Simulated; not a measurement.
A run of the program:

input.yaml

```yaml
crystal:
  lattice:
    - [0.0, 2.75, 2.75]
    - [2.75, 0.0, 2.75]
    - [2.75, 2.75, 0.0]
  atoms:
    - { symbol: Ba, position: [0.0, 0.0, 0.0] }
    - { symbol: O, position: [0.5, 0.5, 0.5] }
hamiltonian:
  xc: pbesol
  pseudopotentials: { kind: paw }
  dispersion: d4
kpoints:
  mp_grid: { grid: [8, 8, 8] }
scf:
  occupations: { method: fermi_dirac, width: 0.05 }
output:
  forces: true
  stress: true
  eigenvalues: true
relax:
  f_tol: 0.01
  max_steps: 40
  cell: { stress_tol: 0.05 }
```

Potentials or basis: built-in PAW.

Command:

```bash
$ dft run input.yaml --threads 2 --pin off --max-ram 5632MiB --backend cpu --events-out ev --progress --plain --runs-dir out
```

Hardware: 2 threads of Intel(R) Xeon(R) 6975P-C (Granite Rapids), on a shared host.

Task: Estimate the wall time of this run.

Result: It took 3 s on 2 threads of Intel(R) Xeon(R) 6975P-C (Granite Rapids), with other jobs on the host, peak memory 0.38 GiB. Counts: scf iterations 45, plane waves 821, k points 29, bands 12, ion steps 7.
